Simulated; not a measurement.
The calculation used DFT PBE, scalar-relativistic, plane waves, PAW. All cells share a 420 eV cutoff and Γ-centred k meshes spaced at most about 0.3 Å⁻¹ (about 0.25 or finer for metals, 2π included). No spin polarisation.

These are static total energies at zero pressure.

Question: Order these relaxed structures of LaNiBN by energy, lowest first, with the energy over the lowest of them.
1.

Space group P-3m1 (No. 164). a = 4.176 Å, b = 4.176 Å, c = 10.074 Å, α = 90.00°, β = 90.00°, γ = 120.00°
| atom | site | symmetry | x | y | z |
| --- | --- | --- | --- | --- | --- |
| La | 2c | 3m. | 0.0000 | 0.0000 | 0.2583 |
| Ni | 2d | 3m. | 0.3333 | 0.6667 | 0.9508 |
| B | 2d | 3m. | 0.3333 | 0.6667 | 0.1361 |
| N | 2d | 3m. | 0.3333 | 0.6667 | 0.2772 |

2.

Space group P3m1 (No. 156). a = 3.744 Å, b = 3.744 Å, c = 4.808 Å, α = 90.00°, β = 90.00°, γ = 120.00°
| atom | site | symmetry | x | y | z |
| --- | --- | --- | --- | --- | --- |
| La | 1a | 3m. | 0.0000 | 0.0000 | 0.8836 |
| Ni | 1b | 3m. | 0.3333 | 0.6667 | 0.3501 |
| B | 1c | 3m. | 0.6667 | 0.3333 | 0.3093 |
| N | 1c | 3m. | 0.6667 | 0.3333 | 0.5999 |

3.

Space group P4/nmm:1 (No. 129). a = 3.758 Å, b = 3.758 Å, c = 7.419 Å, α = 90.00°, β = 90.00°, γ = 90.00°
```json
{"atom": "La", "site": "2c", "symmetry": "4mm", "x": "0.5000", "y": "0.0000", "z": "0.1770"}
{"atom": "Ni", "site": "2b", "symmetry": "-4m2", "x": "0.0000", "y": "0.0000", "z": "0.5000"}
{"atom": "B", "site": "2c", "symmetry": "4mm", "x": "0.0000", "y": "0.5000", "z": "0.3596"}
{"atom": "N", "site": "2c", "symmetry": "4mm", "x": "0.0000", "y": "0.5000", "z": "0.1645"}
```

Answer: 3 (0 meV/atom), 2 (434 meV/atom), 1 (530 meV/atom). Counting B, La or Ni atoms around N (for each partner element, those within 1.25 times its shortest distance or 1.15 times the sum of covalent radii, where it is the nearest in units of that sum or under 1.3; a plus sign parts groups by distance over the sum of covalent radii): cell 3 has N 6; cell 2 has N 4+3; cell 1 has N 4. Origin: cell 1 and cell 2, invented; cell 3, reached from a cell as deposited in COD, among other starts.

A magnetic state wasn't ruled out in cells without spin, among them P4/nmm, P3m1, P-3m1. Cells relaxed within their symmetry can be saddle points. Some candidate types were left out of the draw beforehand, so a known form may be missing.
